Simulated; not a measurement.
**InAg under strains and displacements**

These are results of an electronic-structure code, DFT PBEsol, scalar-relativistic, plane waves, PAW, not measurements.

Settings: cutoff 420 eV, Γ-centred mesh 12×12×12 on the computed 2-atom cell, Gaussian smearing of 0.10 eV; no spin polarisation.

Reference cell:

```
In Ag
1.0
     3.46479    0.00000    0.00000
     0.00000    3.46479    0.00000
     0.00000    0.00000    3.46479
In Ag
1 1
Direct
  0.50000 0.50000 0.50000
  0.00000 0.00000 0.00000
```

Each variant moves atoms of this cell by the vectors given, if any (Å), and then applies a symmetric strain (tensor components, Cartesian axes). The reference cell isn't relaxed at this level. Energies are per atom at zero smearing, counted from the lowest variant. Pressure is positive in compression.

1. strain (xx yy zz yz xz xy, %) -3.44 -3.44 -3.44 0.00 0.00 0.00
2. strain (xx yy zz yz xz xy, %) 3.03 3.03 3.03 -2.00 -2.00 2.00
3. strain (xx yy zz yz xz xy, %) 0.85 0.85 0.85 0.00 0.00 0.00
4. strain (xx yy zz yz xz xy, %) 3.03 3.03 3.03 0.00 0.00 0.00
5. strain (xx yy zz yz xz xy, %) -1.88 -0.34 -2.92 -0.49 0.86 3.00; moves: In1 (-0.114, -0.221, -0.025); Ag2 (0.114, 0.221, 0.025)
6. strain (xx yy zz yz xz xy, %) -2.18 -2.18 -2.18 -6.00 -6.00 6.00

```json
{"result": "A", "ΔE (meV/atom)": "0.0", "P (GPa)": "-3.64", "largest force (eV/Å)": "0.00"}
{"result": "B", "ΔE (meV/atom)": "44.7", "P (GPa)": "-6.30", "largest force (eV/Å)": "0.00"}
{"result": "C", "ΔE (meV/atom)": "12.7", "P (GPa)": "5.24", "largest force (eV/Å)": "0.00"}
{"result": "D", "ΔE (meV/atom)": "42.3", "P (GPa)": "-6.25", "largest force (eV/Å)": "0.00"}
{"result": "E", "ΔE (meV/atom)": "134.5", "P (GPa)": "7.03", "largest force (eV/Å)": "1.43"}
{"result": "F", "ΔE (meV/atom)": "8.8", "P (GPa)": "6.02", "largest force (eV/Å)": "0.00"}
```

Which variant gave which result?

A is 3, B is 4, C is 6, D is 2, E is 5, F is 1.

Cost: 6 timed runs behind this (PBEsol single point; inputs of 2 atoms) took 7.1 s to 1.7 min of wall time each (median 12 s), on one thread (processor not recorded). Launch command: `dft run input.yaml --threads 1 --pin off --max-ram 1331MiB --backend cpu --events-out ev --progress --plain --runs-dir out`. The program was a development build.
